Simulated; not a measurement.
## Stationary points along a deformation path in CaGaSiH

The calculation used an electronic-structure code, DFT PBEsol, scalar-relativistic, plane waves, PAW. The runs took a 420 eV cutoff, a Γ-centred 12×12×8 mesh and Gaussian smearing (0.03 eV). No spin polarisation. Energies are free energies at this smearing, counted from the undisturbed cell; pressure is positive in compression.

The undisturbed cell (as given, not relaxed at this level; it stands at -2.3 GPa, and it needn't be the usual structure):

```xyz
4
Lattice="4.0911 0.0000 0.0000 -2.0456 3.5430 0.0000 0.0000 0.0000 4.7628" Properties=species:S:1:pos:R:3 pbc="T T T"
Ca    0.0000    2.3620    0.0000
Ga    0.0000    0.0000    2.6519
Si    2.0456    1.1810    2.0656
H     0.0000    0.0000    4.4056
```

At fixed volume and fractional coordinates, lengths along (0.000, 0.000, 1.000) are scaled against those across it; ρ is that ratio over its starting value. V = 17.259 Å³/atom. Δσ is the stress along the axis less the mean stress across it (compression positive).

| ρ | ΔE (meV/atom) | Δσ (GPa) | space group |
| --- | --- | --- | --- |
| 0.800 | 160.8 | 18.68 | P3m1 |
| 0.850 | 87.6 | 14.62 | P3m1 |
| 0.920 | 23.7 | 7.76 | P3m1 |
| 0.960 | 5.9 | 3.88 | P3m1 |
| 1.000 | 0.0 | 0.14 | P3m1 |
| 1.050 | 7.4 | -4.35 | P3m1 |
| 1.100 | 29.1 | -8.62 | P3m1 |
| 1.200 | 107.1 | -16.24 | P3m1 |
| 1.300 | 215.8 | -21.96 | P3m1 |

**Question.** How does the stress give the slope of the energy, and where is the energy stationary?

**Answer.** Along the path d ln(length) is 2/3 d ln ρ on the axis and −1/3 d ln ρ across it, so dE/d ln ρ = −(2/3) V Δσ: the energy falls with ρ where Δσ is positive. Δσ vanishes or changes sign between ρ = 1.000 and 1.050, a minimum (near 1.00 by linear interpolation). Pairs of stationary points between two samples would go unseen, and could change a minimum read from distant neighbours into a maximum.

**Question.** Integrate that slope from ρ = 1 to 0.850 by the trapezoid rule.

**Answer.** With V/N in Å³ and 1 eV/Å³ = 160.2 GPa the slopes at ρ = 1.000, 0.960, 0.920, 0.850 are -10, -279, -557, -1050 meV/atom per unit of ln ρ. The steps add 5.9 + 17.8 + 63.6 = 87.3 meV/atom, against 87.6 from the energies; the trapezoid rule misses the curvature of the slope within each step.

Forces appear on the atoms along this scan, and letting them relax would lower the energy and soften the response. The gap closes along the scan, which can put kinks into the curve.

Cost: 9 runs of about 2.8 core-minutes in all, on Arm Neoverse V1 (shared hosts).